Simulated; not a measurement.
Crystal: BaC2.

```
Ba C
1.0
    -2.20352    2.20352    3.63449
     2.20352   -2.20352    3.63449
     2.20352    2.20352   -3.63449
Ba C
1 2
Direct
  0.00000 0.00000 0.00000
  0.41299 0.41299 0.00000
  0.58701 0.58701 0.00000
```

The cell comes from a database or a generator and needn't be the stable form of this composition.

Base run:

```yaml
Program: an electronic-structure code
Functional: HSE06 form with a typed share of exact exchange
Potentials_or_basis: built-in PAW
Cutoff: "420 eV (not typed: the program's choice for these potentials)"
k_mesh: 5 × 5 × 5
Occupations: fermi-dirac, width 0.05 eV
Spin: no spin polarisation
```

Its results: band gap on the k mesh 2.54 eV, indirect (least direct gap 3.23 eV); pressure -1.2 GPa; largest force 0.602 eV/Å.

After a change of settings the same cell gave: band gap on the k mesh 2.79 eV, indirect (least direct gap 3.42 eV); pressure -1.5 GPa; largest force 0.767 eV/Å. Which change was it?
A. share of exact exchange from 0.15 to 0.2
B. functional from HSE06 form with a typed share of exact exchange to r2SCAN0 form with a typed share of exact exchange; cutoff from 420 eV (not typed: the program's choice for these potentials) to 500 eV (not typed: the program's choice for these potentials); share of exact exchange from 0.15 to 0.35
C. functional from HSE06 form with a typed share of exact exchange to r2SCAN0; cutoff from 420 eV (not typed: the program's choice for these potentials) to 500 eV (not typed: the program's choice for these potentials); share of exact exchange from 0.15 to 0.25
D. share of exact exchange from 0.15 to 0.5

A.

Caveats: odd divisions of the mesh miss points on the zone boundary, where band edges often lie, so the gap on the mesh can be too wide; spin-orbit coupling is left out, which moves the levels of the heavy elements; the PAW data sets come from PBE, with cores solved anew for the run's functional, which leaves a small shift of forces and pressure; the thresholds are loose for stress.

Timing: 14 timed runs behind this (inputs of 3 atoms) took 4.2 to 64 s of wall time each (median 40 s), on 2 threads of Arm Neoverse V1 or Intel Xeon Platinum 8259CL (Skylake/Cascade Lake). Among them: r2SCAN0 single point, 55 s. Launch command: `dft run input.yaml --threads 2 --pin off --max-ram 5632MiB --backend cpu --events-out ev --progress --plain --runs-dir out`. The hosts were shared with other jobs. The program was a development build.
